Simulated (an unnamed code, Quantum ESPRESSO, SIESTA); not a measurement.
CrBr2: programs and potentials compared

```
Br Cr
1.0
     3.74467   -1.83106    0.00000
     3.74467    1.83106    0.00000
    -0.72685    0.00000    6.46595
Br Cr
2 1
Direct
  0.35423 0.35423 0.76677
  0.64577 0.64577 0.23323
  0.00000 0.00000 0.00000
```

The cell is a database's computed one, not the measured one.

Alike in all runs: task band structure; functional PBEsol; k mesh 8 × 8 × 4; occupations fermi-dirac, width 0.05 eV; collinear spin, ferromagnetic start; no spin-orbit coupling. Pressure is positive in compression and, in plane waves, holds the error of the finite cutoff. Gaps are the smaller of the mesh's and the band path's.

```csv
program and potentials,plane-wave cutoff (eV),notes,band gap (eV),pressure (GPa),net moment per atom (μB),largest force (eV/Å)
"unnamed code, all-electron LAPW, scalar-relativistic",-,-,0.43,-2.36,1.33,0.396
"SIESTA, files PseudoDojo sr-pbesol-0.4.1-standard, DZP (energy shift 0.003 Ry; two zetas on semicore shells)",-,atomic basis,0.36,-2.14,1.33,0.240
"Quantum ESPRESSO, GBRV 1.5 PBEsol",612,-,0.39,-2.33,1.33,0.382
```

Force on atom 1 (Br), eV/Å:

```
                                                                                      program and potentials      x      y      z
                                                             unnamed, all-electron LAPW, scalar-relativistic  0.114  0.000  0.380
SIESTA, files PseudoDojo sr-pbesol-0.4.1-standard, DZP (energy shift 0.003 Ry; two zetas on semicore shells)  0.033  0.000  0.237
                                                                           Quantum ESPRESSO, GBRV 1.5 PBEsol  0.106  0.000  0.367
```

The band gap spans 0.36 (SIESTA, files PseudoDojo sr-pbesol-0.4.1-standard, DZP (energy shift 0.003 Ry; two zetas on semicore shells)) to 0.43 eV (unnamed code, all-electron LAPW, scalar-relativistic), with all-electron results at 0.43. The pressure spans -2.36 (unnamed code, all-electron LAPW, scalar-relativistic) to -2.14 GPa (SIESTA, files PseudoDojo sr-pbesol-0.4.1-standard, DZP (energy shift 0.003 Ry; two zetas on semicore shells)), with all-electron results at -2.36. All agree on the net moment per atom. The state is the one that the start led to, which needn't be the lowest. Spin-orbit coupling, left out here, moves the band edges of heavy atoms. The paths' points differ, which is worth about 0.01 eV. Rows in atomic bases carry the error of their basis and grid, which can be large.

The functional is the same throughout but for its coding, so the spread measures potentials, basis and numerics; runs on potential files found faulty are left out.

Wall time with 3 atoms in the input: PBEsol band structure in the unnamed code, 18 s on 4 threads of Intel Xeon 6975P-C (Granite Rapids). Each time covers all that its run computed. The hosts were shared, so the times are rough. The unnamed code was a development build. Quantum ESPRESSO was version 7.5.
